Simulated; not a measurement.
Li₃AlH₆ and a variant

Base: a structure deposited in the COD, its atoms then relaxed with PBE in this cell.

```yaml
crystal:
  lattice:
    - [4.03559, 2.32995, 3.17100]
    - [-4.03559, 2.32995, 3.17100]
    - [0.00000, -4.65989, 3.17100]
  atoms:
    - { symbol: Li, position: [0.24874, 0.56052, 0.06758] }
    - { symbol: Li, position: [0.06758, 0.24874, 0.56052] }
    - { symbol: Li, position: [0.56052, 0.06758, 0.24874] }
    - { symbol: Li, position: [0.75126, 0.43948, 0.93242] }
    - { symbol: Li, position: [0.93242, 0.75126, 0.43948] }
    - { symbol: Li, position: [0.43948, 0.93242, 0.75126] }
    - { symbol: Al, position: [0.50000, 0.50000, 0.50000] }
    - { symbol: Al, position: [0.00000, 0.00000, 0.00000] }
    - { symbol: H, position: [0.93274, 0.07124, 0.29513] }
    - { symbol: H, position: [0.29513, 0.93274, 0.07124] }
    - { symbol: H, position: [0.07124, 0.29513, 0.93274] }
    - { symbol: H, position: [0.06726, 0.92876, 0.70487] }
    - { symbol: H, position: [0.70487, 0.06726, 0.92876] }
    - { symbol: H, position: [0.92876, 0.70487, 0.06726] }
    - { symbol: H, position: [0.54828, 0.41132, 0.20530] }
    - { symbol: H, position: [0.20530, 0.54828, 0.41132] }
    - { symbol: H, position: [0.41132, 0.20530, 0.54828] }
    - { symbol: H, position: [0.45172, 0.58868, 0.79470] }
    - { symbol: H, position: [0.79470, 0.45172, 0.58868] }
    - { symbol: H, position: [0.58868, 0.79470, 0.45172] }
```

Sites (sets of like atoms) are named by element and the number of their first atom in this list.

Computed with an electronic-structure code: DFT, PBE, plane waves and PAW, scalar-relativistic, 420 eV cutoff, Γ-centred 5×5×5 k-points, Fermi–Dirac smearing 0.02 eV.

Gradients in 10²¹ V/m², for some of the sites:

```tsv
site	atoms	V_zz base	η base	V_zz variant	η variant
Li1	1	-0.048	0.57	-0.041	0.71
Li2	2	-0.048	0.57	-0.049	0.52
Li3	3	-0.048	0.57	-0.049	0.53
Li5	5	-0.048	0.57	-0.048	0.55
Li4	4	-0.048	0.57	-0.047	0.58
Li6	6	-0.048	0.57	-0.046	0.55
Al7	7	-0.42	0.00	-0.49	0.33
Al8	8	0.64	0.00	0.64	0.02
H9	9, 10, 12, 13, 14	0.59	0.11	0.59	0.11
H11	11	0.59	0.11	0.59	0.11
H15	15	0.59	0.24	0.59	0.24
H16	16, 19	0.59	0.24	0.59	0.23
H18	18	0.59	0.24	0.65	0.25
H20	20	0.59	0.24	0.59	0.23
```

Question: Which change was made?
A. x and y stretched by 4 %, ions relaxed
B. volume scaled by 1.06, ions relaxed
C. volume scaled by 0.97, ions relaxed
D. atom 18 (H) moved by 0.05 Å along (0.000, 0.050, 0.000) Å

Answer: D. It leaves 20 symmetry-distinct sites where the base has 5, which no other option does. The largest change of V_zz is on Al7, from -0.42 to -0.49. In per cent, |V_zz| changes by 0 on Al, 0 to +11 on H (all sites that start above 0.5). Where |V_zz| stays above 0.1, η moves most on Al7, from 0.00 to 0.33. The table leaves out 1 of the 15 sites, with |V_zz| up to 0.59; their tensors move by 0.01 at most along any direction. The statements above cover all sites.

For the variant: The atoms aren't relaxed after the move (largest force 0.3 eV/Å).

Run times: 5 timed runs behind this (inputs of 20 atoms) needed 16 to 35 s of wall time each (median 20 s), on one thread of Intel Xeon Platinum 8375C (Ice Lake). Launch command: `dft run input.yaml --threads 1 --pin off --max-ram 3072MiB --backend cpu --events-out ev --progress --plain --runs-dir out`. The hosts were shared, and the program was a development build.
